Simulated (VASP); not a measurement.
Crystal: SnAu (Yuanjiangite).

```
Sn Au
1.0
     4.32830    0.00000    0.00000
    -2.16415    3.74841    0.00000
     0.00000    0.00000    5.56301
Sn Au
2 2
Direct
  0.33333 0.66667 0.25000
  0.66667 0.33333 0.75000
  0.00000 0.00000 0.00000
  0.00000 0.00000 0.50000
```

Base run:

```yaml
Program: VASP 6.6.1
Functional: PBE
Potentials_or_basis: VASP PAW PBE potentials, release 64 (Sn_d, Au)
Cutoff: 520 eV
k_mesh: 12 × 12 × 7
Occupations: methfessel-paxton, width 0.1 eV
Spin: no spin polarisation
```

Its results: pressure 4.8 GPa.

Question: The run is repeated on the same cell with these changes: functional from PBE to r2SCAN. What comes out?

Answer: Pressure 1.9 GPa.

Caveats: the PAW data sets were made with another functional, which shifts forces and pressure a little (some runs).

Cost: of two timed runs behind this (inputs of 4 atoms), the shorter needed 63 s of wall time and the longer 3.9 min, on 4 MPI ranks of Intel Xeon 6975P-C (Granite Rapids). The hosts were shared with other jobs.
